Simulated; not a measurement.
Choice of functional: CsCl

```xyz
2
Lattice="0.0000 3.5100 3.5100 3.5100 0.0000 3.5100 3.5100 3.5100 0.0000" Properties=species:S:1:pos:R:3 pbc="T T T"
Cs    0.0000    0.0000    0.0000
Cl    3.5100    3.5100    3.5100
```

Atoms are numbered in the order listed.

The cell is COD entry 9008620, as deposited and not checked against the literature; nothing was relaxed.

Spin–orbit coupling is left out, though it moves levels of the heavy atoms by tenths of an eV or more.

One fixed cell is solved with several functionals by all-electron LAPW, scalar-relativistically. A positive pressure means that the functional wants a larger cell.

Numerical set-up: a Γ-centred 6×6×6 k mesh, Fermi–Dirac smearing of 0.02 eV, basis error target 0.5 meV/atom, no spin polarisation.

Order the settings by the pressure that they give at this fixed cell, lowest first.
A. r²SCAN
B. LDA
C. PBEsol
D. PBE

B (-1.73 GPa), C (-0.67 GPa), A (-0.08 GPa), D (0.32 GPa).

| setting | P (GPa) | gap over the k mesh and a high-symmetry path (eV) | lowest level at Γ above −25 eV, from the valence-band top or, without a gap, the Fermi level (eV) |
| --- | --- | --- | --- |
| PBE | 0.32 | 4.91 | -18.94 |
| LDA | -1.73 | 4.48 | -18.97 |
| PBEsol | -0.67 | 4.77 | -18.95 |
| r²SCAN | -0.08 | 5.47 | -19.43 |

Run times: 4 timed runs behind this (inputs of 2 atoms) took 5.9 to 9.6 s of wall time each, on one thread of Arm Neoverse V1 (where recorded). Launch command of the longest: `dft run input.yaml --threads 1 --pin off --max-ram 2048MiB --backend cpu --events-out ev --progress --plain --runs-dir out`. Some hosts were shared, and the program was a development build.
